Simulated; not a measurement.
Set up this calculation, as the native input.

- Task: single point
- Functional: PBE
- Potentials or basis: built-in PAW
- Cutoff: 420 eV (not typed: the program's choice for these potentials)
- k mesh: 9 × 9 × 7
- Occupations: fermi-dirac, width 0.05 eV
- Spin: no spin polarisation

The system is NbIr.

```
CELL_PARAMETERS angstrom
2.85035 0.00000 0.00000
0.00000 2.85035 0.00000
0.00000 0.00000 3.86100
ATOMIC_POSITIONS crystal
Ir 0.00211 0.99702 0.99892
Nb 0.50037 0.51114 0.49203
```

The cell isn't the ideal one: atoms moved at random, drawn with an rms of 0.05 Å.

The input as run:

input.yaml

```yaml
crystal:
  lattice:
    - [2.850347435, 0.0, 0.0]
    - [0.0, 2.850347435, 0.0]
    - [0.0, 0.0, 3.861]
  atoms:
    - { symbol: Ir, position: [0.002112, -0.002984, -0.001083] }
    - { symbol: Nb, position: [0.500366, 0.511145, 0.49203] }
hamiltonian:
  xc: pbe
  pseudopotentials: { kind: paw }
kpoints:
  mp_grid: { grid: [9, 9, 7] }
scf:
  occupations: { method: fermi_dirac, width: 0.05 }
output:
  forces: true
  stress: true
  eigenvalues: true
```

Potentials or basis: built-in PAW.

Launch:

```console
$ dft run input.yaml --threads 2 --pin off --max-ram 5632MiB --backend cpu --events-out ev --progress --plain --runs-dir out
```

It gave:

The pressure is 6.4 GPa. The largest force is 0.339 eV/Å and the band gap on the k mesh is none (metal or under the smearing width).

Wall time 12 s on 2 threads of AMD EPYC (Zen 3), on a shared host, peak memory 0.48 GiB.
